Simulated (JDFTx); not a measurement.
# TaC (Fm-3m) in JDFTx: relaxation of cell and atoms with PBE+D3(BJ)

Aim: the relaxation of cell and atoms of TaC with PBE+D3(BJ).

All numbers are computed with JDFTx 1.7.0 (patched build); they aren't measurements. Logs are shortened: lines on timing, memory, paths and dates and some standing lists are left out, and cuts for length are marked. The log counts tension as positive stress, the text compression.

### Step 1. The structure

It takes space group Fm-3m (No. 225, cubic). Conventional cell: a = 4.446 Å, b = 4.446 Å, c = 4.446 Å, α = 90.00°, β = 90.00°, γ = 90.00°. Around Ta (site symmetry m-3m) lie 6 C at 2.22 Å. Around C (site symmetry m-3m) lie 6 Ta at 2.22 Å.

### Step 2. Relaxation of cell and atoms, PBE+D3(BJ)

TaC.in reads:

```
lattice \
    0.0000000000     4.2008611750     4.2008611750 \
    4.2008611750     0.0000000000     4.2008611750 \
    4.2008611750     4.2008611750     0.0000000000
coords-type Lattice
ion Ta     0.0000000000     0.0000000000     0.0000000000 1
ion C      0.5000000000     0.5000000000     0.5000000000 1

ion-species pseudo/Ta.upf
ion-species pseudo/C.upf
elec-cutoff 41 328
elec-ex-corr gga-PBE
van-der-waals D3BJ
kpoint-folding 10 10 10
elec-smearing Fermi 0.0018374661
elec-n-bands 14
electronic-SCF nIterations 100 energyDiffThreshold 1e-09
electronic-minimize nIterations 30 energyDiffThreshold 1e-7
forces-output-coords Cartesian
lattice-minimize nIterations 40 energyDiffThreshold 1e-6

dump-name run.$VAR
dump End Ecomponents EigStats BandEigs Kpoints Forces Stress ElecDensity Dtot KEdensity
```

Potentials or basis: PseudoDojo-SR-PBE-0.5-standard.

On the command line:

```bash
> jdftx -c 1 -i TaC.in -o TaC.out
```

What it wrote:

```text
*************** JDFTx 1.7.0 (patched build) ***************

Input parsed successfully to the following command list (including defaults):
[... the input with its defaults ...]

---------- Setting up symmetries ----------

Found 48 point-group symmetries of the bravais lattice
Found 48 space-group symmetries with basis
Applied RMS atom displacement 0 bohrs to make symmetries exact.

---------- Initializing the Grid ----------
R =
[            0      4.20086      4.20086  ]
[      4.20086            0      4.20086  ]
[      4.20086      4.20086            0  ]
unit cell volume = 148.267
G =
[  -0.747845   0.747845   0.747845  ]
[   0.747845  -0.747845   0.747845  ]
[   0.747845   0.747845  -0.747845  ]
Minimum fftbox size, Smin = [  52  52  52  ]
Chosen fftbox size, S = [  54  54  54  ]

---------- Initializing tighter grid for wavefunction operations ----------
R =
[            0      4.20086      4.20086  ]
[      4.20086            0      4.20086  ]
[      4.20086      4.20086            0  ]
unit cell volume = 148.267
G =
[  -0.747845   0.747845   0.747845  ]
[   0.747845  -0.747845   0.747845  ]
[   0.747845   0.747845  -0.747845  ]
Minimum fftbox size, Smin = [  36  36  36  ]
Chosen fftbox size, S = [  36  36  36  ]

---------- Exchange Correlation functional ----------
Initalized PBE GGA exchange.
Initalized PBE GGA correlation.

---------- Setting up pseudopotentials ----------
Width of ionic core gaussian charges (only for fluid interactions / plotting) set to 0

Reading pseudopotential file 'pseudo/Ta.upf':
  'Ta' pseudopotential, 'PBE' functional
  Generated using ONCVPSP code by D. R. Hamann
  13 valence electrons, 4 orbitals, 8 projectors, 1001 radial grid points, with lMax = 3
    5S    l: 0   occupation:  2.0   eigenvalue: -2.682802
    5P    l: 1   occupation:  6.0   eigenvalue: -1.447891
    5D    l: 2   occupation:  3.0   eigenvalue: -0.131962
    6S    l: 0   occupation:  2.0   eigenvalue: -0.200010
  Core radius for overlap checks: 2.22 bohrs.

Reading pseudopotential file 'pseudo/C.upf':
  'C' pseudopotential, 'PBE' functional
  Generated using ONCVPSP code by D. R. Hamann
  4 valence electrons, 2 orbitals, 4 projectors, 1001 radial grid points, with lMax = 1
    2S    l: 0   occupation:  2.0   eigenvalue: -0.505335
    2P    l: 1   occupation:  2.0   eigenvalue: -0.194238
  Core radius for overlap checks: 1.21 bohrs.

Initialized 2 species with 2 total atoms.

Folded 1 k-points by 10x10x10 to 1000 k-points.

---------- Setting up k-points, bands, fillings ----------
Reduced to 47 k-points under symmetry.
Computing the number of bands and number of electrons
Calculating initial fillings.
nElectrons:  17.000000   nBands: 14   nStates: 47

----- Setting up reduced wavefunction bases (one per k-point) -----
average nbasis = 1859.569 , ideal nbasis = 1859.151

Initializing DFT-D3(BJ) calculator:
	Parameters set for gga-PBE functional
	s6:  1.000  s8:  0.787
	a1:  0.429  a2:  4.441
	Per-atom parameters loaded for:
	Ta:  sqrtQ[a0]:  7.706  Rcov[a0]:  2.476  CN: [ 0.00 1.95 2.90 ]
	 C:  sqrtQ[a0]:  3.105  Rcov[a0]:  1.417  CN: [ 0.00 0.99 2.00 3.00 3.98 ]

---------- Setting up ewald sum ----------
Optimum gaussian width for ewald sums = 1.907958 bohr.
Real space sum over 1331 unit cells with max indices [  5  5  5  ]
Reciprocal space sum over 2197 terms with max indices [  6  6  6  ]

Computing DFT-D3 correction:
# coordination-number Ta 16.541
# coordination-number C 6.014
# diagonal-C6 Ta 458.77
# diagonal-C6 C 18.21
EvdW_6 =   -0.018054
EvdW_8 =   -0.015971

---------- Allocating electronic variables ----------
Initializing wave functions:  linear combination of atomic orbitals
Ta pseudo-atom occupations:   s ( 2 2 )  p ( 6 )  d ( 3 )
C pseudo-atom occupations:   s ( 2 )  p ( 2 )
	FillingsUpdate:  mu: +0.739575465  nElectrons: 17.000000
LCAOMinimize: Iter:   0  F: -64.6618007349764952  |grad|_K:  9.252e-03  alpha:  1.000e+00
	FillingsUpdate:  mu: +0.755382790  nElectrons: 17.000000
LCAOMinimize: Iter:   1  F: -64.8267282196178485  |grad|_K:  7.964e-04  alpha:  3.020e-01  linmin: -4.860e-01  cgtest:  9.201e-01
LCAOMinimize: Encountered beta<0, resetting CG.
[... 7 lines of inner loops ...]
LCAOMinimize: 	Predicted alpha/alphaT>3.000000, increasing alphaT to 9.250979e-01.
	FillingsUpdate:  mu: +0.752048855  nElectrons: 17.000000
LCAOMinimize: Iter:   5  F: -64.8277977391441596  |grad|_K:  2.908e-08  alpha:  9.610e-01  linmin:  6.948e-04  cgtest:  3.054e-04
LCAOMinimize: Converged (|Delta F|<1.000000e-06 for 2 iters).

--------- Lattice Minimization ---------

Computing DFT-D3 correction:
# coordination-number Ta 16.541
# coordination-number C 6.014
# diagonal-C6 Ta 458.77
# diagonal-C6 C 18.21
EvdW_6 =   -0.018054
EvdW_8 =   -0.015971

-------- Electronic minimization -----------
Will mix electronic density at each iteration.
	FillingsUpdate:  mu: +0.752048855  nElectrons: 17.000000
	FillingsUpdate:  mu: +0.739268766  nElectrons: 17.000000
SCF: Cycle:  0   F: -64.873678185196937   dF: -4.588e-02   |Residual|: 5.516e-02   |deigs|: 2.496e-02
	FillingsUpdate:  mu: +0.737149044  nElectrons: 17.000000
SCF: Cycle:  1   F: -64.874963742199071   dF: -1.286e-03   |Residual|: 2.461e-02   |deigs|: 8.661e-03
	FillingsUpdate:  mu: +0.734573391  nElectrons: 17.000000
SCF: Cycle:  2   F: -64.875150421615828   dF: -1.867e-04   |Residual|: 6.746e-03   |deigs|: 5.008e-03
	FillingsUpdate:  mu: +0.734033861  nElectrons: 17.000000
SCF: Cycle:  3   F: -64.875157178316584   dF: -6.757e-06   |Residual|: 1.770e-03   |deigs|: 1.073e-03
	FillingsUpdate:  mu: +0.734167978  nElectrons: 17.000000
SCF: Cycle:  4   F: -64.875158258670638   dF: -1.080e-06   |Residual|: 3.339e-04   |deigs|: 3.231e-04
	FillingsUpdate:  mu: +0.734143964  nElectrons: 17.000000
SCF: Cycle:  5   F: -64.875158376520076   dF: -1.178e-07   |Residual|: 1.240e-04   |deigs|: 8.657e-05
	FillingsUpdate:  mu: +0.734136921  nElectrons: 17.000000
SCF: Cycle:  6   F: -64.875158388506932   dF: -1.199e-08   |Residual|: 6.826e-05   |deigs|: 5.219e-05
	FillingsUpdate:  mu: +0.734141498  nElectrons: 17.000000
SCF: Cycle:  7   F: -64.875158392628848   dF: -4.122e-09   |Residual|: 1.641e-05   |deigs|: 4.702e-05
	FillingsUpdate:  mu: +0.734141575  nElectrons: 17.000000
SCF: Cycle:  8   F: -64.875158393192649   dF: -5.638e-10   |Residual|: 1.743e-05   |deigs|: 3.321e-05
	FillingsUpdate:  mu: +0.734141921  nElectrons: 17.000000
SCF: Cycle:  9   F: -64.875158393332967   dF: -1.403e-10   |Residual|: 1.970e-05   |deigs|: 9.308e-05
SCF: Converged (|Delta E|<1.000000e-09 for 2 iters).

Setting wave functions to eigenvectors of Hamiltonian

Computing DFT-D3 correction:
# coordination-number Ta 16.541
# coordination-number C 6.014
# diagonal-C6 Ta 458.77
# diagonal-C6 C 18.21
EvdW_6 =   -0.018054
EvdW_8 =   -0.015971
# Lattice vectors:
R =
[            0      4.20086      4.20086  ]
[      4.20086            0      4.20086  ]
[      4.20086      4.20086            0  ]
unit cell volume = 148.267

# Strain tensor in Cartesian coordinates:
[            0            0            0  ]
[            0            0            0  ]
[            0            0            0  ]

# Stress tensor in Cartesian coordinates [Eh/a0^3]:
[  2.26195e-05            0            0  ]
[            0  2.26195e-05            0  ]
[            0            0  2.26195e-05  ]

# Ionic positions in lattice coordinates:
ion Ta   0.000000000000000   0.000000000000000   0.000000000000000 1
ion C   0.500000000000000   0.500000000000000   0.500000000000000 1

# Forces in Cartesian coordinates:
force Ta   0.000000000000000  -0.000000000000000   0.000000000000000 1
force C   0.000000000000000   0.000000000000000  -0.000000000000000 1

# Energy components:
   Eewald =      -57.2222970290841531
       EH =        7.1871690592159672
     Eloc =      -29.8454779503283696
      Enl =        4.4330286138635602
     EvdW =       -0.0340255258863021
      Exc =      -16.9961860054538967
 Exc_core =        6.3304775030662368
       KE =       21.2722445724611795
-------------------------------------
     Etot =      -64.8750667621457922
       TS =        0.0000916311871771
-------------------------------------
        F =      -64.8751583933329670

LatticeMinimize: Iter:   0  F: -64.875158393332967  |grad|_K:  1.098e-03

#--- Lowdin population analysis ---
# oxidation-state Ta +0.810
# oxidation-state C -0.760

Computing DFT-D3 correction:
# coordination-number Ta 16.545
# coordination-number C 6.015
# diagonal-C6 Ta 458.77
# diagonal-C6 C 18.21
EvdW_6 =   -0.018061
EvdW_8 =   -0.015977

-------- Electronic minimization -----------
Will mix electronic density at each iteration.
	FillingsUpdate:  mu: +0.734141921  nElectrons: 17.000000
	FillingsUpdate:  mu: +0.734429219  nElectrons: 17.000000
SCF: Cycle:  0   F: -64.875159476660343   dF: -3.151e-08   |Residual|: 7.177e-05   |deigs|: 2.063e-05
	FillingsUpdate:  mu: +0.734424523  nElectrons: 17.000000
SCF: Cycle:  1   F: -64.875159495098146   dF: -1.844e-08   |Residual|: 2.239e-05   |deigs|: 1.660e-05
	FillingsUpdate:  mu: +0.734423985  nElectrons: 17.000000
SCF: Cycle:  2   F: -64.875159495475742   dF: -3.776e-10   |Residual|: 1.075e-05   |deigs|: 5.347e-06
	FillingsUpdate:  mu: +0.734424318  nElectrons: 17.000000
SCF: Cycle:  3   F: -64.875159495534149   dF: -5.841e-11   |Residual|: 1.794e-06   |deigs|: 3.776e-06
SCF: Converged (|Delta E|<1.000000e-09 for 2 iters).

Setting wave functions to eigenvectors of Hamiltonian

Computing DFT-D3 correction:
# coordination-number Ta 16.545
# coordination-number C 6.015
# diagonal-C6 Ta 458.77
# diagonal-C6 C 18.21
EvdW_6 =   -0.018061
EvdW_8 =   -0.015977
# Lattice vectors:
R =
[            0      4.20036      4.20036  ]
[      4.20036            0      4.20036  ]
[      4.20036      4.20036            0  ]
unit cell volume = 148.214

# Strain tensor in Cartesian coordinates:
[  -0.00011972            0            0  ]
[            0  -0.00011972            0  ]
[            0            0  -0.00011972  ]

# Stress tensor in Cartesian coordinates [Eh/a0^3]:
[  1.86555e-05            0            0  ]
[            0  1.86555e-05            0  ]
[            0            0  1.86555e-05  ]

# Ionic positions in lattice coordinates:
ion Ta   0.000000000000000   0.000000000000000  -0.000000000000000 1
ion C   0.500000000000000   0.500000000000000   0.500000000000000 1

# Forces in Cartesian coordinates:
force Ta   0.000000000000000   0.000000000000000  -0.000000000000000 1
force C  -0.000000000000000  -0.000000000000000   0.000000000000000 1

# Energy components:
   Eewald =      -57.2291484837906594
       EH =        7.1850890777986303
     Eloc =      -29.8373998035143089
      Enl =        4.4330305848738680
     EvdW =       -0.0340382977955269
      Exc =      -16.9965879082685341
 Exc_core =        6.3304775060154093
       KE =       21.2735093741725834
-------------------------------------
     Etot =      -64.8750679505085657
       TS =        0.0000915450255852
-------------------------------------
        F =      -64.8751594955341488
[... 180 lines left out ...]
Computing DFT-D3 correction:
# coordination-number Ta 16.563
# coordination-number C 6.017
# diagonal-C6 Ta 458.77
# diagonal-C6 C 18.21
EvdW_6 =   -0.018091
EvdW_8 =   -0.016005
# Lattice vectors:
R =
[            0      4.19809      4.19809  ]
[      4.19809            0      4.19809  ]
[      4.19809      4.19809            0  ]
unit cell volume = 147.974

# Strain tensor in Cartesian coordinates:
[ -0.000659774            0            0  ]
[            0 -0.000659774            0  ]
[            0            0 -0.000659774  ]

# Stress tensor in Cartesian coordinates [Eh/a0^3]:
[ -1.66579e-08            0            0  ]
[            0 -1.66579e-08            0  ]
[            0            0 -1.66579e-08  ]

# Ionic positions in lattice coordinates:
ion Ta  -0.000000000000000  -0.000000000000000   0.000000000000000 1
ion C   0.500000000000000   0.500000000000000   0.500000000000000 1

# Forces in Cartesian coordinates:
force Ta  -0.000000000000000   0.000000000000000   0.000000000000000 1
force C  -0.000000000000000   0.000000000000000  -0.000000000000000 1

# Energy components:
   Eewald =      -57.2600757530396365
       EH =        7.1756424774386129
     Eloc =      -29.8008190706101352
      Enl =        4.4330114636745339
     EvdW =       -0.0340959873466195
      Exc =      -16.9983912760727414
 Exc_core =        6.3304775188839297
       KE =       21.2791800571513043
-------------------------------------
     Etot =      -64.8750705699207515
       TS =        0.0000911639973672
-------------------------------------
        F =      -64.8751617339181195

LatticeMinimize: Iter:   4  F: -64.875161733918119  |grad|_K:  8.066e-07  alpha:  1.000e+00  linmin:  1.000e+00
LatticeMinimize: Converged (|Delta F|<1.000000e-06 for 2 iters).

#--- Lowdin population analysis ---
# oxidation-state Ta +0.809
# oxidation-state C -0.759

Dumping 'run.eigStats' ...
	eMin: -1.790480 at state 0 ( [ +0.000000 +0.000000 +0.000000 ] spin 0 )
	HOMO: +0.734465 at state 2 ( [ +0.000000 +0.000000 +0.200000 ] spin 0 )
	mu  : +0.735702
	LUMO: +0.741379 at state 25 ( [ +0.000000 +0.300000 -0.400000 ] spin 0 )
	eMax: +1.202760 at state 45 ( [ +0.200000 +0.400000 -0.300000 ] spin 0 )
	HOMO-LUMO gap: +0.006914
	Optical gap  : +0.028980 at state 2 ( [ +0.000000 +0.000000 +0.200000 ] spin 0 )
Done!
[note: the HOMO, LUMO and gaps printed at the end count levels as full or empty at half filling, so they show a gap where a level is partly filled]
```

Run time: 94 s. Hardware: 1 thread of Arm Neoverse V2, shared host; peak memory 0.12 GiB.

Results:

```yaml
Free_energy: -1765.3431 eV
Relaxed_volume: 10.96 Å³/atom
Relaxed_cell: a = 3.142 Å, b = 3.142 Å, c = 3.142 Å, α = 60.00°, β = 60.00°, γ = 60.00°
Space_group_after_relaxing_to_0.05_Å: Fm-3m (No. 225)
Energy_gained_by_relaxing: 0.0 meV/atom
Ionic_steps: 5
Pressure_after_relaxing: 0.0 GPa
Band_gap_on_the_k_mesh: none (metal or under the smearing width)
Loewdin_charges: Ta +0.81; C -0.76 e
```

Final structure:
```
Ta C
1.0
     0.00000    2.22153    2.22153
     2.22153    0.00000    2.22153
     2.22153    2.22153    0.00000
Ta C
1 1
Direct
  0.00000 0.00000 0.00000
  0.50000 0.50000 0.50000
```

Caveat: pairwise dispersion overbinds metals, which lowers pressure and volume. The run has no spin-orbit coupling, so splittings on Ta are missing.
